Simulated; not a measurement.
A plane-wave DFT run (scalar-relativistic PAW potentials unless the input names others): input and command.

```yaml
crystal:
  lattice:
    - [0.0, 3.0497257293, 3.0497257293]
    - [3.0497257293, 0.0, 3.0497257293]
    - [3.0497257293, 3.0497257293, 0.0]
  atoms:
    - { symbol: Mg, position: [0.25, 0.25, 0.25] }
    - { symbol: Mg, position: [0.75, 0.75, 0.75] }
    - { symbol: Si, position: [0.0, 0.0, 0.0] }
basis:
  ecutwfc: 420
kpoints:
  mp_grid: { grid: [0, 10, 10] }
hamiltonian:
  xc: pbe
scf:
  occupations: { method: gaussian, width: 0.01 }
  max_iter: 100
output:
  forces: true
  eigenvalues: true
  stress: true
```

```bash
dft run input.yaml --threads 1 --pin off --max-ram 2560MiB --backend cpu --events-out ev --progress --plain --runs-dir out
```

Q: What will the program do with this input?

A: The program refuses it, because of a mesh with a zero (kpoints.mp_grid.grid: [10, 10, 10] → [0, 10, 10]). With the sound run's settings it is accepted.

Abridged log:
```
Error: invalid value for `kpoints.mp_grid.grid`: each dimension must be in 1..=255
```